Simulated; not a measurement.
Space group P3_121 (No. 152). a = 4.675 Å, b = 4.675 Å, c = 10.386 Å, α = 90.00°, β = 90.00°, γ = 120.00°
| atom | site | symmetry | x | y | z |
| --- | --- | --- | --- | --- | --- |
| Hg | 3a | .2. | 0.3090 | 0.3090 | 0.0000 |
| Te | 3b | .2. | 0.4889 | 0.4889 | 0.5000 |

Equation of state of this HgTe structure (not necessarily the ground state), with shape and atoms relaxed at each volume where symmetry leaves them free. Computed with DFT r2SCAN, scalar-relativistic, plane waves, PAW.

Plane waves to 500 eV, a k mesh through Γ of 6×6×4 on the computed 6-atom cell and Gaussian smearing (0.02 eV); no spin polarisation.

| V (Å³/atom) | E − E(largest V) (meV/atom) | P (GPa) | gap on mesh (eV) |
| --- | --- | --- | --- |
| 30.798 | 2.85 | 1.23 | 0.72 |
| 31.781 | -2.24 | 0.50 | 0.83 |
| 32.764 | -3.66 | 0.00 | 0.96 |
| 33.747 | -2.66 | -0.34 | 1.10 |
| 34.730 | 0.00 | -0.57 | 1.24 |

Q: Fit a third-order Birch–Murnaghan equation to E(V).

A: V0 = 32.78 Å³/atom, B0 = 13 GPa, B0' = 12.5. B0' is unusual or poorly fixed by this range.

Spin-orbit coupling is left out, which matters for the bands of heavy elements.

This form isn't the usual stable structure of the compound.

Wall-clock times with 6 atoms in the input, where recorded: r2SCAN fixed-volume relaxation (4 runs), 2 to 2.3 min each; r2SCAN cell relaxation, 3 min. They ran on one thread of Intel Xeon 6975P-C (Granite Rapids). The times give a sense of scale, and aren't a controlled comparison. The hosts were shared, so the times are rough. The program was a development build.
